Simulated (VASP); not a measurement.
# Ionic threshold (EDIFFG) for one kind of calculation, how far the need varies

VASP 6.6.1, relaxation of the cell. Wanted: cell volume within 0.05 %; lattice lengths within 0.03 %; shortest distances from each atom, periodic images included within 0.002 Å.

Each entry is the loosest tested value from which on all tighter ones lie within half of the tolerance of the tightest run of that material's series.

| Material | Functional | Cell volume: ionic threshold (EDIFFG) | Lattice lengths: ionic threshold (EDIFFG) | Shortest distances from each atom, periodic images included: ionic threshold (EDIFFG) |
|---|---|---|---|---|
| CdS (P6_3mc) | r2SCAN | -0.005 | -0.005 | -0.005 |
| NaI (Fm-3m) | PBE | -0.005 | -0.005 | -0.005 |
| GaCo (Pm-3m) | LDA | -0.005 | ≤ -0.05 | ≤ -0.05 |
| Pd (Fm-3m) | PBE+D3(BJ) | -0.005 | -0.01 | ≤ -0.05 |
| SrCl₂ (Fm-3m) | PBE | -0.02 | -0.02 | -0.02 |
| Pt₃Ti (Pm-3m) | LDA | -0.02 | -0.02 | -0.02 |

A ≤ means that even the loosest run tried was enough; a > means that the value before the tightest run was still off, so the need isn't settled.

Cost: 6 timed runs behind this needed 9.5 min to 1.9 h of wall time each (median 15 min), on 1 to 8 MPI ranks of various AMD EPYC and Intel Xeon processors. The hosts were shared with other jobs.
